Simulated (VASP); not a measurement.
# CdO (Monteponite) (Fm-3m) in VASP: settings compared

One crystal, CdO (Monteponite), is run at these levels: PBE, PBE0, HSE06; tasks: single point, relaxation of cell and atoms.

All numbers are computed with VASP 6.6.1; they aren't measurements. Logs are shortened: lines on timing, memory, paths and dates and some standing lists are left out, and cuts for length are marked.

## Step 1: The structure

The structure is cubic, space group Fm-3m (No. 225). The conventional cell has a = 4.699 Å, b = 4.699 Å, c = 4.699 Å, α = 90.00°, β = 90.00°, γ = 90.00°. Around Cd (site symmetry m-3m) lie 6 O at 2.35 Å. Around O (site symmetry m-3m) lie 6 Cd at 2.35 Å.

## Step 2: Single point, PBE

INCAR

```
ALGO = Fast
EDIFF = 1E-6
ENCUT = 520
GGA = PE
ISIF = 2
ISMEAR = 0
LASPH = T
LCHARG = T
LELF = T
LREAL = F
LVHAR = T
LWAVE = F
NELM = 100
PREC = Accurate
SIGMA = 0.014
```

KPOINTS

```
k-points
0
Gamma
  10 10 10
```

POSCAR

```
CdO
1.0
    0.0000000000      2.3495000000      2.3495000000
    2.3495000000      0.0000000000      2.3495000000
    2.3495000000      2.3495000000      0.0000000000
Cd O
1 1
Direct
    0.0000000000      0.0000000000      0.0000000000
    0.5000000000      0.5000000000      0.5000000000
```

Potentials or basis: VASP PAW PBE potentials, release 64 (Cd, O).

Launch:

```bash
$ cat potpaw_PBE.64/Cd/POTCAR potpaw_PBE.64/O/POTCAR > POTCAR
$ mpirun -np 1 vasp_std > vasp.out
```

OUTCAR:

```text
EDIFF = 1E-6
   ENCUT = 520
   GGA = PE
   ISIF = 2
   ISMEAR = 0
   LASPH = T
   LREAL = F
   NELM = 100
   PREC = Accurate

 ion  position               nearest neighbor table
   1  0.000  0.000  0.000-   2 2.35   2 2.35   2 2.35   2 2.35   2 2.35   2 2.35
   2  0.500  0.500  0.500-   1 2.35   1 2.35   1 2.35   1 2.35   1 2.35   1 2.35

  LATTYP: Found a face centered cubic cell.
 ALAT       =     4.6990000000

  Lattice vectors:

 A1 = (   0.0000000000,   2.3495000000,   2.3495000000)
 A2 = (   2.3495000000,   0.0000000000,   2.3495000000)
 A3 = (   2.3495000000,   2.3495000000,   0.0000000000)

Analysis of symmetry for initial positions (statically):
=====================================================================
 Subroutine PRICEL returns:
 Original cell was already a primitive cell.

 Routine SETGRP: Setting up the symmetry group for a
 face centered cubic supercell.

 Subroutine GETGRP returns: Found 48 space group operations
 (whereof 48 operations were pure point group operations)
 out of a pool of 48 trial point group operations.

The static configuration has the point symmetry O_h .

Analysis of symmetry for dynamics (positions and initial velocities):
=====================================================================
 Subroutine PRICEL returns:
 Original cell was already a primitive cell.

 Routine SETGRP: Setting up the symmetry group for a
 face centered cubic supercell.

 Subroutine GETGRP returns: Found 48 space group operations
 (whereof 48 operations were pure point group operations)
 out of a pool of 48 trial point group operations.

The dynamic configuration has the point symmetry O_h .

 Subroutine INISYM returns: Found 48 space group operations
 (whereof 48 operations are pure point group operations),
 and found     1 'primitive' translations

----------------------------------------------------------------------------------------

                                     Primitive cell

  volume of cell :      25.9392

  direct lattice vectors                    reciprocal lattice vectors
     0.000000000  2.349500000  2.349500000    -0.212811236  0.212811236  0.212811236
     2.349500000  0.000000000  2.349500000     0.212811236 -0.212811236  0.212811236
     2.349500000  2.349500000  0.000000000     0.212811236  0.212811236 -0.212811236

  length of vectors
     3.322694765  3.322694765  3.322694765     0.368599874  0.368599874  0.368599874

  position of ions in fractional coordinates (direct lattice)
     0.000000000  0.000000000  0.000000000
[... 91 lines left out ...]
   EMIN   =  10.00;   EMAX   =-10.00  energy-range for DOS
   EFERMI =   0.00;   METHOD = LEGACY
   ISMEAR =     0;   SIGMA  =   0.01  broadening in eV -4-tet -1-fermi 0-gaus
   EFERMI_NEDOS =   21; number of points for ismear=-14 and -15
   IALGO  =     68    algorithm
   IMIX   =      4    mixing-type and parameters
     AMIX     =   0.40;   BMIX     =  1.00
     AMIX_MAG =   1.60;   BMIX_MAG =  1.00
  volume/ion in A,a.u.               =      12.97        87.52
  Fermi-wavevector in a.u.,A,eV,Ry     =   1.449373  2.738918 28.581522  2.100683
  Thomas-Fermi vector in A             =   2.567107
   LORBIT       =      0    0 simple, 1 ext, 2 COOP (PROOUT), +10 PAW based schemes
   GGA     = PE    functional components
   LHFCALC =     F    Hartree Fock is set to
   AEXX    =    0.0000 exact exchange contribution
   IVDW    =     0    specifies the selected vdW correction
   LEPSILON=     F    determine dielectric tensor
   LRPA    =     F    only Hartree local field effects (RPA)
 non-spin polarized calculation
 RMM-DIIS sequential band-by-band and
 Gauss-broadening in eV      SIGMA  =   0.01
  energy-cutoff  :      520.00
  volume of cell :       25.94
 maximum number of plane-waves:       725
 NGX is ok and might be reduce to    28
   NGX = 13   NGY = 13   NGZ = 13

 number of electron      18.0000002 magnetization

 Free energy of the ion-electron system (eV)
  ---------------------------------------------------
  ext. energy  EPLUGINS =         0.00000000
  ---------------------------------------------------
  free energy    TOTEN  =        -7.69642748 eV

  energy without entropy =       -7.69639487  energy(sigma->0) =       -7.69641117

 E-fermi :   2.0508     XC(G=0): -11.6987

 val. band max:        2.0394314515   @ k =   0.5000   0.0000   0.0000
 cond. band min:       2.6425754296   @ k =   0.1000   0.0000   0.0000
 fundamental gap:      0.6031439781
 Fermi energy:         2.0508187948

 k-point     1 :       0.0000    0.0000    0.0000
  band No.  band energies     occupation
      1     -15.3286      2.00000
      2      -4.6658      2.00000
      3      -4.6658      2.00000
      4      -4.6658      2.00000
      5      -4.3594      2.00000
      6      -4.3594      2.00000
      7       0.7101      2.00000
      8       0.7101      2.00000
      9       0.7101      2.00000
     10       1.6117      2.00000
     11      17.0304      0.00000
     12      19.0742      0.00000
     13      19.0742      0.00000
[... 354 lines left out ...]
  band No.  band energies     occupation
      1     -14.7279      2.00000
      2      -5.0248      2.00000
      3      -4.7449      2.00000
      4      -4.3744      2.00000
      5      -4.1998      2.00000
      6      -4.0727      2.00000
      7      -1.4106      2.00000
      8       0.1806      2.00000
      9       0.2511      2.00000
     10       6.5071      0.00000
     11      10.8303      0.00000
     12      12.9384      0.00000
     13      15.3222      0.00000

 [... further k-points ...]

------------------------ aborting loop because EDIFF is reached ----------------------------------------

  FORCE on cell =-STRESS in cart. coord.  units (eV):
  Direction    XX          YY          ZZ          XY          YZ          ZX
  --------------------------------------------------------------------------------------
  -------------------------------------------------------------------------------------
  Total        1.2295083      1.2295083      1.2295083      0.0000000      0.0000000      0.0000000
  in kB       75.9426409     75.9426409     75.9426409      0.0000000      0.0000000      0.0000000
  external PRESSURE =      75.9426409 kB  Pullay stress =       0.0000000 kB

 VOLUME and BASIS-vectors are now :
 -----------------------------------------------------------------------------
  energy-cutoff  :      520.00
  volume of cell :       25.94
      direct lattice vectors                 reciprocal lattice vectors
     0.000000000  2.349500000  2.349500000    -0.212811236  0.212811236  0.212811236
     2.349500000  0.000000000  2.349500000     0.212811236 -0.212811236  0.212811236
     2.349500000  2.349500000  0.000000000     0.212811236  0.212811236 -0.212811236

 POSITION                                       TOTAL-FORCE (eV/Angst)
 -----------------------------------------------------------------------------------
      0.00000      0.00000      0.00000        -0.000000     -0.000000     -0.000000
      2.34950      2.34950      2.34950         0.000000      0.000000      0.000000
 -----------------------------------------------------------------------------------
    total drift:                                0.000000      0.000000      0.000000

  FREE ENERGIE OF THE ION-ELECTRON SYSTEM (eV)
  ---------------------------------------------------
  free  energy   TOTEN  =        -7.6964274755 eV

  energy  without entropy=       -7.6963948694  energy(sigma->0) =       -7.69641117
```

OSZICAR:

```text
N       E                     dE             d eps       ncg     rms          rms(c)
DAV:   1     0.122366585680E+03    0.12237E+03   -0.10897E+04  1270   0.143E+03
DAV:   2    -0.508859167164E+01   -0.12746E+03   -0.11848E+03  1382   0.336E+02
DAV:   3    -0.949508068642E+01   -0.44065E+01   -0.43945E+01  1327   0.703E+01
DAV:   4    -0.950782164477E+01   -0.12741E-01   -0.12740E-01  1352   0.389E+00
DAV:   5    -0.950785639352E+01   -0.34749E-04   -0.34749E-04  1302   0.188E-01    0.106E+01
RMM:   6    -0.781476719703E+01    0.16931E+01   -0.48416E+00  1233   0.151E+01    0.986E+00
RMM:   7    -0.771563287539E+01    0.99134E-01   -0.23227E-01  1231   0.501E+00    0.462E+00
RMM:   8    -0.769984517622E+01    0.15788E-01   -0.73263E-02  1255   0.289E+00    0.980E-01
RMM:   9    -0.769641190131E+01    0.34333E-02   -0.46552E-03  1278   0.728E-01    0.132E-01
RMM:  10    -0.769666637261E+01   -0.25447E-03   -0.25856E-03  1306   0.370E-01    0.151E-01
RMM:  11    -0.769646795711E+01    0.19842E-03   -0.16033E-04  1260   0.998E-02    0.587E-02
RMM:  12    -0.769642803779E+01    0.39919E-04   -0.19040E-04  1202   0.102E-01    0.553E-03
RMM:  13    -0.769642747551E+01    0.56228E-06   -0.44815E-06  1040   0.194E-02
   1 F= -.76964275E+01 E0= -.76964112E+01  d E =-.326061E-04
```

Run time: 14 s. Hardware: 1 thread of AMD EPYC 9R45 (Zen 5), shared host; peak memory 0.12 GiB.

What came out:

```yaml
Free_energy: -7.6964 eV
Pressure: 7.6 GPa
Band_gap_on_the_k_mesh: none (metal or under the smearing width)
```

Caveat: this crystal is a semiconductor, whose small gap the functional closes, so the metal is an error of the method.

## Step 3: Relaxation of cell and atoms, PBE0

POSCAR is that of step 2.

INCAR.step1

```
SYSTEM = CdO
PREC = Accurate ; ENCUT = 600
EDIFF = 1E-5 ; ISMEAR = -1
SIGMA = 0.05 ; LREAL = .False.
LASPH = .True. ; NELM = 80
ALGO = Normal ; LWAVE = .True.
LCHARG = .False. ; GGA = PE
```

INCAR.step2

```
SYSTEM = CdO
PREC = Accurate ; ENCUT = 600
EDIFF = 1E-6 ; ISMEAR = -1
SIGMA = 0.05 ; LREAL = .False.
LASPH = .True. ; NELM = 80
ALGO = Normal ; ISIF = 3
LWAVE = .False. ; LCHARG = .False.
GGA = PE ; LHFCALC = .True.
AEXX = 0.25 ; PRECFOCK = Normal
HFRCUT = -1 ; IBRION = 2
NSW = 40 ; EDIFFG = -0.005
ISTART = 1
```

KPOINTS

```
Automatic mesh
0
Gamma
  5 5 5
  0 0 0
```

Potentials or basis: VASP PAW PBE potentials, release 64 (Cd, O).

Launch:

```bash
$ cat potpaw_PBE.64/Cd/POTCAR potpaw_PBE.64/O/POTCAR > POTCAR
$ cp INCAR.step1 INCAR
$ mpirun -np 1 vasp_std > vasp.out
$ cp INCAR.step2 INCAR
$ mpirun -np 1 vasp_std > vasp.out
```

Wall time 17 min (1 thread of AMD EPYC 9R45 (Zen 5), shared host); peak memory 0.15 GiB.

Results (log left out):

| Item | Value |
| --- | --- |
| Free energy | -10.5791 eV |
| Relaxed volume | 13.13 Å³/atom |
| Relaxed cell | a = 3.336 Å, b = 3.336 Å, c = 3.336 Å, α = 60.00°, β = 60.00°, γ = 60.00° |
| Space group after relaxing (to 0.05 Å) | Fm-3m (No. 225) |
| Energy gained by relaxing | 0.9 meV/atom |
| Ionic steps | 3 |
| Pressure after relaxing | 0.0 GPa |
| Band gap on the k mesh | 1.65 eV, indirect (least direct gap 2.84 eV) |

Step by step:
```csv
step,energy change (eV),largest force (eV/Å),pressure (GPa),volume (Å³)
1,0.0000,0.0000,1.83,25.94
2,-0.0009,0.0000,-1.29,26.50
3,-0.0018,0.0000,0.00,26.26
```

Final structure:
```cif
data_structure
_symmetry_space_group_name_H-M 'P 1'
_symmetry_Int_Tables_number 1
_cell_length_a 3.3364
_cell_length_b 3.3364
_cell_length_c 3.3364
_cell_angle_alpha 60.000
_cell_angle_beta 60.000
_cell_angle_gamma 60.000
_cell_volume 26.26
loop_
_atom_site_label
_atom_site_type_symbol
_atom_site_fract_x
_atom_site_fract_y
_atom_site_fract_z
_atom_site_occupancy
Cd1 Cd 0.00000 0.00000 0.00000 1
O1 O 0.50000 0.50000 0.50000 1
```

Levels at points of the mesh, in eV from the valence-band top:
| k point | band 5 | band 6 | band 7 | band 8 | band 9 | band 10 | band 11 | band 12 | band 13 |
| --- | --- | --- | --- | --- | --- | --- | --- | --- | --- |
| (0.00, 0.00, 0.00) | -7.16 | -7.16 | -1.19 | -1.19 | -1.19 | 1.65 | 17.39 | 19.56 | 19.56 |

Caveat: the k mesh is coarse (spacing up to 0.46 Å⁻¹), so the values aren't converged, least of all with exact exchange; the PAW data sets were made with another functional, which shifts forces and pressure a little; an odd mesh through Γ misses points on the zone boundary, where band edges often lie.

[end of part 1 of 2]
